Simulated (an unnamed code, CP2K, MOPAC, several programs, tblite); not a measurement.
**Many methods on one cell: HfS3 (P2_1/m)**

HfS3 (P2_1/m) from a database of computed structures, relaxed with r2SCAN+rVV10 in the unnamed code, was computed with several methods. The symmetry is P2_1/m (No. 11, monoclinic); conventional cell a = 5.104 Å, b = 3.597 Å, c = 8.985 Å, β = 97.4°, 20.44 Å³ an atom. Hf has 8 S at 2.58–2.71 Å; S has 1 S at 2.08 Å and 2 Hf at 2.60 Å; S has 4 Hf at 2.58–2.71 Å; S has 1 S at 2.08 Å and 2 Hf at 2.59 Å. No spin polarisation and no zero-point or thermal motion.

```cif
data_structure
_symmetry_space_group_name_H-M 'P2_1/m'
_symmetry_Int_Tables_number 11
_cell_length_a 5.1036
_cell_length_b 3.5972
_cell_length_c 8.9846
_cell_angle_alpha 90.000
_cell_angle_beta 97.435
_cell_angle_gamma 90.000
_cell_volume 163.56
loop_
_atom_site_label
_atom_site_type_symbol
_atom_site_symmetry_multiplicity
_atom_site_Wyckoff_symbol
_atom_site_fract_x
_atom_site_fract_y
_atom_site_fract_z
_atom_site_occupancy
Hf1 Hf 2 e 0.28505 0.75000 0.65473 1
S1 S 2 e 0.87675 0.75000 0.16991 1
S2 S 2 e 0.23768 0.25000 0.44668 1
S3 S 2 e 0.53020 0.25000 0.82764 1
```

Gaps and times are for a single point on this cell; volume and bulk modulus come from each method's own relaxation or energy curve at fixed shape, which is too stiff where a cell has free coordinates or axes. Times are rough, from shared hosts (Arm Neoverse N1), and each method has its own mesh and cell size. A double dagger marks a value from a curve with shape and coordinates held. PM7 (MOPAC): levels, charges or heat of formation failed a check of plausibility, so no values are given. PM7 (MOPAC), GFN1-xTB (tblite), GFN2-xTB (tblite) treat a cluster of cells at its zone centre, which samples few k points: where these miss a band edge, the gap comes out too large for that reason alone. Gaps from k meshes are read at a limited set of points (mesh, symmetry points, PBE's band edges), so each method's own least gap may be somewhat smaller. xTB and the PM methods were fitted mostly to molecules, and can miss a solid's gap by electronvolts. Minimal bases can be far off for gaps. Curves at held shape can't give the bulk modulus of a layered or molecular crystal, so none is listed. d marks a direct gap, i an indirect one (no mark: not told apart), a dash a value that wasn't computed or didn't pass its checks.

```tsv
method	kind	gap (eV)	own volume (Å³/atom)	bulk modulus (GPa)	atoms computed	processor time
GFN1-xTB (tblite)	tight binding	1.31	20.36‡	–	48	–
GFN2-xTB (tblite)	tight binding	0.80	–	–	48	–
light PBE (260 eV and a coarse mesh)	light plane-wave	1.07 i	–	–	8	9.4 s
PBE/SZV (CP2K)	small basis	0.94 d	19.83‡	–	8	–
PM7 (MOPAC)	semi-empirical	–	–	–	48	–
PBE/DZVP (CP2K)	small basis	1.26 i	20.59‡	–	8	–
PBE	semilocal	1.09 i	–	–	8	82 s
r2SCAN	semilocal	1.45 i	–	–	8	2.8 min
```

Against r2SCAN (1.45 eV) and with closed or daggered gaps left aside, the nearest gap at the points sampled is that of GFN1-xTB (tblite) (-0.14 eV) and the farthest that of GFN2-xTB (tblite) (-0.65 eV). r2SCAN is only a yardstick of convenience: semilocal gaps usually lie below measured ones, which GLLB-SC and hybrids aim to mend.

Runs without a result: GLLB-SC (GPAW) (single point, out of time).

Spin-orbit coupling is left out, which matters wherever the heavy atoms make up the band edges.
